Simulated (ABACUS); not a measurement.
The system is YSe.

```
CELL_PARAMETERS angstrom
0.00000 2.85150 2.85150
2.85150 0.00000 2.85150
2.85150 2.85150 0.00000
ATOMIC_POSITIONS crystal
Y 0.50000 0.50000 0.50000
Se 0.00000 0.00000 0.00000
```

* Program: ABACUS 3.10.1
* Task: single point
* Functional: PBE
* Potentials or basis: PseudoDojo NC SR 0.4.1 PBE standard
* Cutoff: 1361 eV
* Density cutoff: 5442 eV
* Basis: DZP LCAO (the cutoffs set its grid)
* k mesh: 8 × 8 × 8
* Occupations: fermi-dirac, width 0.05 eV
* Spin: no spin polarisation

On this cell: pressure 3.4 GPa; largest force zero by symmetry; band gap on the k mesh none (metal or under the smearing width).

The same run follows on a disturbed copy (atoms moved at random, drawn with an rms of 0.05 Å):

```
Y Se
1.0
     0.00000    2.85150    2.85150
     2.85150    0.00000    2.85150
     2.85150    2.85150    0.00000
Y Se
1 1
Direct
  0.50499 0.50259 0.50176
  0.99530 0.01684 0.00521
```

Problem. What does the disturbed cell give?

Solution. The energy (extrapolated to zero smearing) moves by +5.6 meV/atom; pressure 3.6 GPa; largest force 0.404 eV/Å; band gap on the k mesh none (metal or under the smearing width).

Forces on the atoms (eV/Å):
```
Y    0.371 -0.129  0.094
Se  -0.371  0.129 -0.094
```

Stress tensor (GPa, compression positive):
```
 3.77  0.03 -0.02
 0.03  3.47  0.01
-0.02  0.01  3.45
```

Caveats: the atomic orbitals were generated for these runs and aren't a published set; the basis of atomic orbitals isn't converged, which shifts pressures, moduli and gaps.

Of two timed runs behind this (PBE single point; inputs of 2 atoms), the shorter took 5.9 s of wall time and the longer 11 s, on 4 MPI ranks of AMD EPYC 7B13 (Zen 3). Launch command: `OMP_NUM_THREADS=1 mpirun -np 4 abacus > log`. The hosts were shared, so the times are rough.
